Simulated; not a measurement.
## C (P6_3/mmc)

These are results of an electronic-structure code, DFT PBE, scalar-relativistic, plane waves, PAW, not measurements.

Plane waves to 420 eV, a k mesh through Γ of 12×12×6 on the computed 4-atom cell and Gaussian smearing (0.02 eV); no spin polarisation.

The structure is relaxed at this level of theory with its symmetry kept.

```xyz
4
Lattice="2.5116 0.0000 0.0000 -1.2558 2.1751 0.0000 0.0000 0.0000 4.1804" Properties=species:S:1:pos:R:3 pbc="T T T"
C     0.0000    1.4501    0.2622
C     1.2558    0.7250    2.3524
C     0.0000    1.4501    1.8279
C     1.2558    0.7250    3.9181
```

| Property | Result |
| --- | --- |
| Space group | P6_3/mmc (No. 194) |
| Volume per atom | 5.71 Å³ |
| Formation energy from the elements' standard states (uncorrected) | +0.161 eV/atom |
| Kohn–Sham band gap | 3.35 eV |
| Löwdin character of the top 1 eV of the valence band | C 2p 98 % |
| Löwdin character of the lowest 1 eV of the conduction band | C 2p 80 %, unprojected 20 % |

Timing: of two timed runs behind this (inputs of 4 atoms), the shorter took 2.5 s of wall time and the longer 30 s, on one thread of AMD EPYC 9R14 (Zen 4), where recorded. Among them: PBE single point, 30 s. Some hosts were shared, and the program was a development build.
